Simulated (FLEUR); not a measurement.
In2Au: equation of state with LDA

Crystal: In2Au.

```xyz
3
Lattice="0.0000 3.2510 3.2510 3.2510 0.0000 3.2510 3.2510 3.2510 0.0000" Properties=species:S:1:pos:R:3 pbc="T T T"
Au    0.0000    0.0000    0.0000
In    4.8765    4.8765    4.8765
In    1.6255    1.6255    1.6255
```

```yaml
Program: FLEUR MaX-R8.1 (later development tree)
Task: equation of state
Functional: LDA
Potentials_or_basis: all-electron
Basis: FLAPW
Kmax: 4.22 1/bohr
k_mesh: 7 × 7 × 7
Occupations: fermi-dirac, width 0.05 eV
Spin: no spin polarisation
Gmax: 13.1 1/bohr
Muffin-tin_radii: Au 2.32, In 2.46 bohr
lmax: Au 10, In 10
lnonsphr: Au 10, In 10
Local_orbitals_a_species: Au 5, In 5
```

```json
{
  "Equilibrium volume": "22.64 Å³/atom",
  "Bulk modulus": "70 GPa",
  "Pressure derivative of the bulk modulus": "4.9 (rough: it moves with the points fitted)"
}
```

Energy against volume, from the lowest point:
| volume (Å³/atom) | energy (meV/atom) |
| --- | --- |
| 21.532 | 12.43 |
| 21.990 | 3.54 |
| 22.907 | 0.00 |
| 23.823 | 11.43 |
| 24.281 | 22.02 |

The run has no spin-orbit coupling, so splittings on Au are missing. LDA usually gives volumes a few per cent too small.
